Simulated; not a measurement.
A run of the program is set up as follows.

input.yaml

```yaml
crystal:
  lattice:
    - [3.8414080139, 0.0, 0.0]
    - [0.0, 3.86271575, 0.0]
    - [-1.8189421445, 0.0, 6.5289594201]
  atoms:
    - { symbol: Ta, position: [0.35046927, 0.0, 0.20868547] }
    - { symbol: Ta, position: [0.64953073, 0.0, 0.79131453] }
    - { symbol: O, position: [0.5, 0.0, 0.5] }
    - { symbol: O, position: [0.81023943, 0.0, 0.12937875] }
    - { symbol: O, position: [0.18976057, 0.0, 0.87062125] }
    - { symbol: O, position: [0.3378757, 0.5, 0.20167071] }
    - { symbol: O, position: [0.6621243, 0.5, 0.79832929] }
hamiltonian:
  xc: rpbe
  pseudopotentials: { kind: paw }
kpoints:
  mp_grid: { grid: [7, 7, 4] }
  band_path:
    path:
      - [[0.0, 0.0, 0.0], [0.0, 0.0, 0.5], [-0.4568498656, 0.0, 0.7163226273], [-0.5, 0.0, 0.5], [-0.5, 0.5, 0.5], [-0.5431501344, 0.5, 0.2836773727], [-0.5, 0.5, 0.0], [-0.5, 0.0, 0.0], [-0.5431501344, 0.0, 0.2836773727]]
      - [[-0.4568498656, 0.5, 0.7163226273], [0.0, 0.5, 0.5], [0.0, 0.5, 0.0]]
      - [[0.0, 0.0, 0.5], [0.0, 0.5, 0.5]]
    npoints: 10
scf:
  occupations: { method: fermi_dirac, width: 0.05 }
  n_extra_bands: 17
output:
  forces: true
  stress: true
  eigenvalues: true
  fatbands: false
```

Potentials or basis: built-in PAW.

Run with:

```bash
$ dft run input.yaml --threads 4 --pin off --max-ram 11264MiB --backend cpu --events-out ev --progress --plain --runs-dir out
```

Predict the largest force.

0.120 eV/Å.

What does it give for the pressure?

7.8 GPa.

Levels at the corners of the path, in eV from the valence-band top:
```tsv
point	band 25	band 26	band 27	band 28	band 29	band 30	band 31	band 32
Γ	-0.92	-0.80	-0.61	-0.60	2.36	2.74	2.89	4.43
Y	-0.91	-0.86	-0.77	-0.77	2.32	2.79	2.86	4.27
H	-1.20	-1.09	-0.91	-0.76	2.59	3.35	4.12	4.76
C	-1.21	-1.07	-0.92	-0.73	2.64	3.20	4.00	4.71
E	-1.97	-0.69	-0.12	0.00	3.28	5.10	5.62	6.25
M1	-2.25	-0.61	-0.12	-0.05	3.41	4.96	5.62	6.24
A	-1.96	-0.59	-0.11	-0.03	3.33	5.04	5.65	6.25
X	-1.18	-1.12	-0.92	-0.75	2.62	3.26	4.14	4.70
H1	-1.20	-1.09	-0.91	-0.76	2.59	3.35	4.12	4.76
M	-2.25	-0.61	-0.12	-0.05	3.41	4.96	5.62	6.24
D	-2.25	-1.75	-1.31	-0.33	4.26	5.49	5.58	5.76
Z	-2.36	-1.82	-1.64	-0.31	4.44	5.53	5.73	5.79
Y	-0.91	-0.86	-0.77	-0.77	2.32	2.79	2.86	4.27
D	-2.25	-1.75	-1.31	-0.33	4.26	5.49	5.58	5.76
```

Caveat: the k mesh misses the band edges, so the gap on the mesh is wider than the one along the path; the pressure holds a Pulay correction of +0.5 GPa for the finite cutoff; spin-orbit coupling is left out, which moves the levels of the heavy elements; the PAW data sets come from PBE, with cores solved anew for the run's functional, which leaves a small shift of forces and pressure.

Run time: a run of the RPBE band structure behind this (7 atoms in its input) took 8.1 s of wall time on 4 threads of Arm Neoverse V2, with a peak memory of 0.51 GiB. The host was shared with other jobs. The program was a development build.
